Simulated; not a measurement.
## Generalised stacking fault in VP$_{2}$

Level of theory: DFT PBE, scalar-relativistic, plane waves, PAW. The runs took a 420 eV cutoff, a Γ-centred 16×11×4 mesh and Gaussian smearing (0.15 eV). No spin polarisation. Energies are free energies at this smearing, counted from the undisturbed cell; pressure is positive in compression.

Reference structure (relaxed at this level; it needn't be the usual structure):

```
CELL_PARAMETERS angstrom
0.00000 3.10657 0.00000
-4.22805 1.55329 -0.00593
1.44402 0.00000 12.52434
ATOMIC_POSITIONS crystal
V 0.80734 0.38531 0.26604
V 0.30734 0.38531 0.76604
V 0.69266 0.61469 0.06806
V 0.19266 0.61469 0.56806
P 0.37237 0.25526 0.40213
P 0.87237 0.25526 0.90213
P 0.12763 0.74474 0.93197
P 0.62763 0.74474 0.43197
P 0.39984 0.20032 0.11754
P 0.89984 0.20032 0.61754
P 0.10016 0.79968 0.21656
P 0.60016 0.79968 0.71656
```

The cut lies on the cell's a–b face, a (0 0 1) plane (indices in the standard cell, whose axes needn't be the Cartesian ones shown) of area 13.13 Å², between layers 1.70 Å apart. Vector c is tilted by f times 1·a + 1·b (length 6.292 Å) with the atoms' Cartesian places fixed: one unrelaxed fault a cell. The cell is metallic on the mesh throughout.

```tsv
f	γ (mJ/m²)	shear traction, the slope of γ along the slip (GPa)
0.0000	0	0.0
0.1667	4117	59.9
0.3333	?	?
0.5000	2288	4.5
```

(1) Give the withheld values.

## Answers

(1) γ (mJ/m²) at f = 0.3333: 4571; shear traction, the slope of γ along the slip (GPa) at f = 0.3333: -42.4.

Cost: 4 runs of about 13 core-minutes in all, on Intel Xeon (Ice Lake) (shared hosts).